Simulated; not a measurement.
VSe2 under changes of volume

One of the cells (19.931 Å³/atom); the others are scaled copies at fixed shape and fractional positions:

```
Se V
1.0
     3.35500    0.00000    0.00000
    -1.67750    2.90552    0.00000
     0.00000    0.00000    6.13400
Se V
2 1
Direct
  0.66667 0.33333 0.75000
  0.33333 0.66667 0.25000
  0.00000 0.00000 0.00000
```

- Program: an electronic-structure code
- Functional: PBE
- Dispersion: D3(BJ)
- Potentials or basis: built-in PAW
- Cutoff: 420 eV (not typed: the program's choice for these potentials)
- k mesh: 9 × 9 × 5
- Occupations: fermi-dirac, width 0.05 eV
- Spin: collinear spin, ferromagnetic start
- Starting moments: [0.0, 0.0, 2.0] μB

```tsv
volume (Å³/atom)	energy over the lowest point (meV/atom)	pressure (GPa)	moment (μB per cell)	largest force (eV/Å)
18.736	18.39	5.5	0.45	1.151
19.134	6.81	3.3	0.58	0.871
19.533	0.89	1.2	0.64	0.610
19.931	0.00	-0.7	0.68	0.368
20.330	3.62	-2.4	0.72	0.143
20.729	?	?	?	?
21.127	22.68	-5.2	0.79	0.260
```

Task: What does the run at 20.729 Å³/atom give?

Result: Energy over the lowest point 11.31 meV/atom; pressure -3.9 GPa; moment 0.76 μB per cell; largest force 0.066 eV/Å.

Worked out: A Birch-Murnaghan fit of order 3 (a polynomial in V^(-2/3)) to the other rows has its minimum at 19.81 Å³/atom with B0 = V·E''(V) = 94 GPa and B' = 4.4 at fixed shape and positions, which overstates the stiffness. It gives 11.35 meV/atom at 20.729 Å³/atom, against the run's 11.31, and -dE/dV = -3.9 GPa, against -3.9. A parabola through the other rows of the moment, of slope 0.0601 μB per Å³/atom there, gives 0.77 μB, against the run's 0.76.

Energies are extrapolated to zero smearing.

Caveats: forces of over 1 eV/Å show positions far from the minimum, so gaps and moduli don't describe the material at rest (some runs).

Cost: 7 timed runs behind this (PBE+D3(BJ) single point; inputs of 3 atoms) took 6.4 to 7.9 s of wall time each (median 6.7 s), on 2 threads of Arm Neoverse V2. Launch command: `dft run input.yaml --threads 2 --pin off --max-ram 5120MiB --backend cpu --events-out ev --progress --plain --runs-dir out`. The hosts were shared, and the program was a development build.
